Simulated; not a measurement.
Crystal: MgSe.

```
Se Mg
1.0
     0.00000    2.72550    2.72550
     2.72550    0.00000    2.72550
     2.72550    2.72550    0.00000
Se Mg
1 1
Direct
  0.50000 0.50000 0.50000
  0.00000 0.00000 0.00000
```

Base run:

* Program: an electronic-structure code
* Functional: PBE
* Potentials or basis: all-electron LAPW, scalar-relativistic
* Cutoff: 174 eV (chosen from the basis error)
* Basis error allowed: 0.002 eV/atom
* k mesh: 5 × 5 × 5
* Occupations: fermi-dirac, width 0.03 eV
* Spin: no spin polarisation

Its results: band gap on the k mesh 2.22 eV, indirect (least direct gap 2.60 eV); pressure 2.1 GPa.

Question: The run is repeated on the same cell with these changes: k mesh from 5 × 5 × 5 to 3 × 3 × 3; occupations from fermi-dirac, width 0.03 eV to fermi-dirac, width 0.02 eV. What comes out?

Answer: Band gap on the k mesh 2.56 eV, direct; pressure 3.7 GPa.

Caveats: some runs use coarse meshes; an odd mesh through Γ misses points on the zone boundary, where band edges often lie.

Time and hardware: of two timed runs behind this (PBE single point; inputs of 2 atoms), the shorter took 1.7 s of wall time and the longer 2.3 s, on one thread of Arm Neoverse V1 or Intel Xeon Platinum 8259CL (Skylake/Cascade Lake). The hosts were shared, so the times are rough. The program was a development build.
